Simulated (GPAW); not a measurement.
MgSe in GPAW: convergence with basis set

The system is MgSe.

```
Se Mg
1.0
     4.22147    0.00000    0.00000
    -2.11073    3.65590    0.00000
     0.00000    0.00000    6.81672
Se Mg
2 2
Direct
  0.33333 0.66667 0.37669
  0.66667 0.33333 0.87669
  0.33333 0.66667 0.99831
  0.66667 0.33333 0.49831
```

The cell comes from a database or a generator and needn't be the stable form of this composition.

| Quantity | Value |
| --- | --- |
| Program | GPAW 26.7.0 |
| Task | convergence study |
| Functional | PBE |
| Potentials or basis | GPAW PAW data sets (gpaw-data 1.2.1) |
| Basis | lcao:sz(dzp) |
| Grid spacing | 0.16 Å |
| k mesh | 5 × 5 × 3 |
| Occupations | fermi-dirac, width 0.05 eV |
| Spin | no spin polarisation |

These are the settings of the first run; the series varies basis set, with any setting tied to it.

Hardware: 1 thread of Arm Neoverse V1, with other jobs on the host.

Task: The values tried are lcao:sz(dzp), lcao:szp(dzp), lcao:dz(dzp), lcao:dzp, fd, pw, loosest first. From which on does the gap on the mesh stay within 0.01 eV of the tightest run that finished?

Result: From fd on.

| basis set | energy less the tightest run, at zero smearing (meV/atom) | gap on the mesh (eV) | SCF cycles | CPU time (s) | peak memory (GiB) |
| --- | --- | --- | --- | --- | --- |
| lcao:sz(dzp) | 463.51 | 2.458 | 8 | 43 | 0.25 |
| lcao:szp(dzp) | 388.95 | 2.475 | 8 | 82 | 0.27 |
| lcao:dz(dzp) | 338.20 | 2.527 | 8 | 64 | 0.27 |
| lcao:dzp | 256.74 | 2.543 | 8 | 110 | 0.29 |
| fd | 4.31 | 2.675 | 11 | 73 | 0.42 |
| pw | 0.00 | 2.675 | 9 | 37 | 0.23 |

Not settled before the last step: the energy (to 1 meV/atom). The tightest run that finished is the yardstick and may itself not be fully converged.

Caveat, for the tightest run too: the k mesh is coarse.
